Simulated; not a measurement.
**Bands of AgNO$_{2}$**

```yaml
crystal:
  lattice:
    - [-1.76400, 3.08600, 2.59050]
    - [1.76400, -3.08600, 2.59050]
    - [1.76400, 3.08600, -2.59050]
  atoms:
    - { symbol: Ag, position: [0.00000, 0.00000, 0.00000] }
    - { symbol: N, position: [0.44460, 0.44460, 0.00000] }
    - { symbol: O, position: [0.74480, 0.57470, 0.17010] }
    - { symbol: O, position: [0.40460, 0.57470, 0.82990] }
```

Atoms are numbered in the order listed.

The cell is COD entry 2105346, as deposited and not checked against the literature; nothing was relaxed.

These are results of DFT, r2SCAN, all-electron LAPW, scalar-relativistic, not measurements.

Settings: a Γ-centred 10×10×10 k mesh, Fermi–Dirac smearing of 0.02 eV, basis error target 1 meV/atom, no spin polarisation.

Points in fractions of the reciprocal vectors of this cell: Γ (0, 0, 0), X (0.5, -0.5, 0.5), F0 (0.332, -0.332, 0.668), Σ0 (-0.332, 0.332, 0.332), Λ0 (0.426, 0.426, -0.426), G0 (0.574, -0.426, 0.426). The path joins them by straight lines in the order Γ–X–F0–Σ0–Γ–Λ0–G0–X–Γ; legs that retrace an earlier one aren't tabulated. Energies are in eV from the top of the valence band.

**Question.** Is there a gap?

**Answer.** 1.81 eV.

**Question.** List the levels between -8 and 6 eV at the symmetry points.

**Answer.** 
Γ: -7.98, -7.11, -3.53, -3.52, -3.09, -2.38, -2.22, -1.25, -1.08, -0.57, 2.74, 3.97
X: -7.91, -7.62, -7.35, -3.36, -2.89, -2.87, -2.50, -2.10, -1.58, -1.01, -0.95, 2.82, 4.97
F0: -7.97, -7.88, -7.51, -3.40, -3.34, -3.03, -2.37, -2.02, -1.75, -0.70, -0.65, 2.35, 5.80
Σ0: -7.97, -7.88, -7.51, -3.40, -3.34, -3.03, -2.37, -2.02, -1.75, -0.70, -0.65, 2.35, 5.80
Λ0: -7.92, -7.69, -7.35, -3.14, -2.93, -2.83, -2.50, -2.07, -1.56, -1.13, -0.97, 2.78, 4.79
G0: -7.92, -7.69, -7.35, -3.14, -2.93, -2.83, -2.50, -2.07, -1.56, -1.13, -0.97, 2.78, 4.79

Kohn–Sham gaps of semilocal functionals usually fall short of measured ones.

Time and hardware: the run behind this (4 atoms in its input) took 15 min on one thread of AMD EPYC 7R13 (Zen 3), with a peak memory of 2.4 GiB. The command was `dft run input.yaml --threads 1 --pin off --max-ram 3072MiB --backend cpu --events-out ev --progress --plain --runs-dir out`. The host was shared with other jobs. The program was a development build.
